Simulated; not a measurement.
Write the native input for the program that does the following.

```
Task                : single point
Functional          : PBE
Potentials or basis : built-in PAW
Cutoff              : 420 eV (not typed: the program's choice for these potentials)
k mesh              : 9 × 9 × 9
Occupations         : gaussian, width 0.027 eV
Spin                : no spin polarisation
```

Crystal: TiRh.

```
CELL_PARAMETERS angstrom
3.11520 0.00000 0.00000
0.00000 3.11520 0.00000
0.00000 0.00000 3.11520
ATOMIC_POSITIONS crystal
Rh 0.00000 0.00000 0.00000
Ti 0.50000 0.50000 0.50000
```

The cell comes from a database or a generator and needn't be the stable form of this composition.

These files were run (other wordings do the same):

input.yaml

```yaml
crystal:
  lattice:
    - [3.115202, 0.0, 0.0]
    - [0.0, 3.115202, 0.0]
    - [0.0, 0.0, 3.115202]
  atoms:
    - { symbol: Rh, position: [0.0, 0.0, 0.0] }
    - { symbol: Ti, position: [0.5, 0.5, 0.5] }
hamiltonian:
  xc: pbe
  pseudopotentials: { kind: paw }
kpoints:
  mp_grid: { grid: [9, 9, 9] }
scf:
  occupations: { method: gaussian, width: 0.027 }
output:
  forces: true
  stress: true
  eigenvalues: true
```

Potentials or basis: built-in PAW.

Run with:

```console
$ dft run input.yaml --threads 2 --pin off --max-ram 5632MiB --backend cpu --events-out ev --progress --plain --runs-dir out
```

Results of the run:

```yaml
Pressure: -0.9 GPa
Band_gap_on_the_k_mesh: none (metal or under the smearing width)
```

Run time: 0.55 s on 2 threads of Intel(R) Xeon(R) Platinum 8488C (Sapphire Rapids) (shared host), peak memory 0.31 GiB.
